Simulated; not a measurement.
## Energy ranking of Ta5Ga3 structures

These are results of DFT PBE, scalar-relativistic, plane waves, PAW, not measurements. Settings: cutoff 420 eV, Γ-centred meshes no coarser than 0.19 Å⁻¹ for metals and 0.3 Å⁻¹ for insulators (2π included), Gaussian smearing.

These are static lattice energies at zero pressure. Larger cells and other orderings weren't all tried, so the list isn't exhaustive. The k mesh leaves about 4 meV/atom of noise in metals. Spin–orbit coupling is left out. No run is spin-polarised.

```
#   started from         space group  atoms  V (Å³/atom)  ΔE (meV/atom)  gap on mesh (eV)
1  database cell    I4/mcm (No. 140)     16         16.9              0              0.00
2  database cell  P6_3/mcm (No. 193)     16         17.1             87              0.00
```

The lowest structure: Space group I4/mcm (No. 140), tetragonal, a = 10.271 Å, c = 5.124 Å. Around Ta on Wyckoff site b (2 atoms of the primitive cell) lie 2 Ta at 2.56 Å, 4 Ga at 2.73 Å and 8 Ta at 3.22 Å; Ta on Wyckoff site k (8 atoms of the primitive cell) has 4 Ga at 2.72–2.73 Å, 3 Ta at 2.94–2.99 Å, 2 Ga at 2.96 Å and 6 Ta at 3.22–3.41 Å; around Ga on Wyckoff site h (4 atoms of the primitive cell) lie 6 Ta at 2.72–2.73 Å and 4 Ta at 2.96 Å; Ga on Wyckoff site a (2 atoms of the primitive cell) is coordinated by 2 Ga at 2.56 Å and 8 Ta at 2.73 Å. Its energy against the elements is -0.26 eV/atom. Energies over the elements count from the lowest elemental structures computed at the same level, with no empirical corrections.

```cif
data_structure
_symmetry_space_group_name_H-M 'I4/mcm'
_symmetry_Int_Tables_number 140
_cell_length_a 10.2706
_cell_length_b 10.2706
_cell_length_c 5.1241
_cell_angle_alpha 90.000
_cell_angle_beta 90.000
_cell_angle_gamma 90.000
_cell_volume 540.52
loop_
_atom_site_label
_atom_site_type_symbol
_atom_site_symmetry_multiplicity
_atom_site_Wyckoff_symbol
_atom_site_fract_x
_atom_site_fract_y
_atom_site_fract_z
_atom_site_occupancy
Ta1 Ta 4 b 0.00000 0.50000 0.25000 1
Ta2 Ta 16 k 0.07542 0.22204 0.50000 1
Ga1 Ga 8 h 0.83424 0.66576 0.00000 1
Ga2 Ga 4 a 0.00000 0.00000 0.75000 1
```

The second: Space group P6_3/mcm (No. 193), hexagonal, a = 7.731 Å, c = 5.283 Å. Ta on Wyckoff site d (4 atoms of the primitive cell) is coordinated by 2 Ta at 2.64 Å, 6 Ga at 2.72 Å and 6 Ta at 3.25 Å; around Ta on Wyckoff site g (6 atoms of the primitive cell) lie 5 Ga at 2.67–2.88 Å and 10 Ta at 3.25–3.31 Å; Ga is coordinated by 9 Ta at 2.67–2.88 Å and 2 Ga at 3.11 Å.

Cost: 6 of the runs behind this needed 5.4 s to 6.6 min of wall time each (median 3.1 min), on 1 to 4 threads of Arm Neoverse V1 (where recorded). Some hosts were shared, and the program was a development build.
